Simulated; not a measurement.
A relaxation computed with an electronic-structure code, from input to last step.

```yaml
crystal:
  lattice:
    - [5.8397346622, 0.0, 0.0]
    - [0.0, 3.5152751575, 0.0]
    - [0.0, 0.0, 6.876635009]
  atoms:
    - { symbol: Ca, position: [0.2496210709, 0.25, 0.8888850861] }
    - { symbol: Ca, position: [0.7503789291, 0.75, 0.1111149139] }
    - { symbol: Ca, position: [0.7496210709, 0.25, 0.6111149139] }
    - { symbol: Ca, position: [0.2503789291, 0.75, 0.3888850861] }
    - { symbol: F, position: [0.4785341303, 0.25, 0.1651893099] }
    - { symbol: F, position: [0.5214658697, 0.75, 0.8348106901] }
    - { symbol: F, position: [0.9785341303, 0.25, 0.3348106901] }
    - { symbol: F, position: [0.0214658697, 0.75, 0.6651893099] }
    - { symbol: F, position: [0.6430070949, 0.75, 0.4259919777] }
    - { symbol: F, position: [0.3569929051, 0.25, 0.5740080223] }
    - { symbol: F, position: [0.1430070949, 0.75, 0.0740080223] }
    - { symbol: F, position: [0.8569929051, 0.25, 0.9259919777] }
basis:
  ecutwfc: 420
kpoints:
  mp_grid: { grid: [4, 6, 4] }
hamiltonian:
  xc: pbe
scf:
  occupations: { method: gaussian, width: 0.02 }
output:
  forces: true
  stress: true
  eigenvalues: true
relax:
  adjacent_minimum: "off"
  f_tol: 0.01
  max_steps: 30
  cell: { stress_tol: 0.1, fix: [volume] }
```

```bash
dft run input.yaml --threads 2 --pin off --max-ram 5120MiB --backend cpu --events-out ev --progress --plain --runs-dir out
```

Method: DFT PBE, scalar-relativistic, plane waves, PAW.

The volume is held at 0.91 times that of the relaxed cell.

Of 5 frames 4 are shown, positions in Å and forces in eV/Å; the SCF threshold varies from step to step. Steps run on the plane waves of an earlier cell, with a Pulay correction in the pressure. The basis is chosen afresh for the last frame, the zero of the energies, and at times for earlier ones too; energy and pressure step there, also at an unchanged geometry.

```xyz
12
Lattice="5.8397 0.0000 0.0000 0.0000 3.5153 0.0000 0.0000 0.0000 6.8766" Properties=species:S:1:pos:R:3:forces:R:3 pbc="T T T" step=1 free_energy_over_end_meV_per_atom=0.44 pressure_GPa=8.50
Ca    1.4577    0.8788    6.1125   -0.0060    0.0000   -0.0592
Ca    4.3820    2.6365    0.7641    0.0060    0.0000    0.0592
Ca    4.3776    0.8788    4.2024   -0.0060    0.0000    0.0592
Ca    1.4621    2.6365    2.6742    0.0060    0.0000   -0.0592
F     2.7945    0.8788    1.1359   -0.0205    0.0000    0.0714
F     3.0452    2.6365    5.7407    0.0205    0.0000   -0.0714
F     5.7144    0.8788    2.3024   -0.0205    0.0000   -0.0714
F     0.1254    2.6365    4.5743    0.0205    0.0000    0.0714
F     3.7550    2.6365    2.9294    0.0065    0.0000   -0.0029
F     2.0847    0.8788    3.9472   -0.0065    0.0000    0.0029
F     0.8351    2.6365    0.5089    0.0065    0.0000    0.0029
F     5.0046    0.8788    6.3677   -0.0065    0.0000   -0.0029
12
Lattice="5.8275 0.0000 0.0000 0.0000 3.5175 0.0000 0.0000 0.0000 6.8866" Properties=species:S:1:pos:R:3:forces:R:3 pbc="T T T" step=2 free_energy_over_end_meV_per_atom=0.18 pressure_GPa=8.28
Ca    1.4596    0.8794    6.1169   -0.0408    0.0000   -0.0372
Ca    4.3680    2.6381    0.7697    0.0408    0.0000    0.0372
Ca    4.3733    0.8794    4.2130   -0.0408    0.0000    0.0372
Ca    1.4542    2.6381    2.6736    0.0408    0.0000   -0.0372
F     2.7792    0.8794    1.1516   -0.0031    0.0000    0.0041
F     3.0483    2.6381    5.7351    0.0031    0.0000   -0.0041
F     5.6930    0.8794    2.2917   -0.0031    0.0000   -0.0041
F     0.1346    2.6381    4.5949    0.0031    0.0000    0.0041
F     3.7487    2.6381    2.9383    0.0233    0.0000   -0.0015
F     2.0789    0.8794    3.9484   -0.0233    0.0000    0.0015
F     0.8349    2.6381    0.5051    0.0233    0.0000    0.0015
F     4.9926    0.8794    6.3816   -0.0233    0.0000   -0.0015
12
Lattice="5.8300 0.0000 0.0000 0.0000 3.5141 0.0000 0.0000 0.0000 6.8905" Properties=species:S:1:pos:R:3:forces:R:3 pbc="T T T" step=3 free_energy_over_end_meV_per_atom=0.06 pressure_GPa=8.22
Ca    1.4566    0.8785    6.1150   -0.0222    0.0000   -0.0217
Ca    4.3734    2.6355    0.7755    0.0222    0.0000    0.0217
Ca    4.3716    0.8785    4.2208   -0.0222    0.0000    0.0217
Ca    1.4584    2.6355    2.6697    0.0222    0.0000   -0.0217
F     2.7787    0.8785    1.1535   -0.0027    0.0000    0.0020
F     3.0513    2.6355    5.7370    0.0027    0.0000   -0.0020
F     5.6937    0.8785    2.2917   -0.0027    0.0000   -0.0020
F     0.1363    2.6355    4.5988    0.0027    0.0000    0.0020
F     3.7533    2.6355    2.9426    0.0061    0.0000   -0.0009
F     2.0767    0.8785    3.9479   -0.0061    0.0000    0.0009
F     0.8383    2.6355    0.5027    0.0061    0.0000    0.0009
F     4.9917    0.8785    6.3878   -0.0061    0.0000   -0.0009
12
Lattice="5.8390 0.0000 0.0000 0.0000 3.5067 0.0000 0.0000 0.0000 6.8944" Properties=species:S:1:pos:R:3:forces:R:3 pbc="T T T" step=5 free_energy_over_end_meV_per_atom=0.00 pressure_GPa=8.14
Ca    1.4540    0.8767    6.1096    0.0008    0.0000    0.0016
Ca    4.3850    2.6300    0.7848   -0.0008    0.0000   -0.0016
Ca    4.3734    0.8767    4.2320    0.0008    0.0000   -0.0016
Ca    1.4655    2.6300    2.6624   -0.0008    0.0000    0.0016
F     2.7792    0.8767    1.1543    0.0008    0.0000    0.0008
F     3.0598    2.6300    5.7401   -0.0008    0.0000   -0.0008
F     5.6986    0.8767    2.2929    0.0008    0.0000   -0.0008
F     0.1403    2.6300    4.6015   -0.0008    0.0000    0.0008
F     3.7595    2.6300    2.9482    0.0037    0.0000   -0.0005
F     2.0794    0.8767    3.9462   -0.0037    0.0000    0.0005
F     0.8401    2.6300    0.4990    0.0037    0.0000    0.0005
F     4.9989    0.8767    6.3954   -0.0037    0.0000   -0.0005
```

It took 45 s on 2 threads of Arm Neoverse V1, on a shared host, peak memory 0.53 GiB.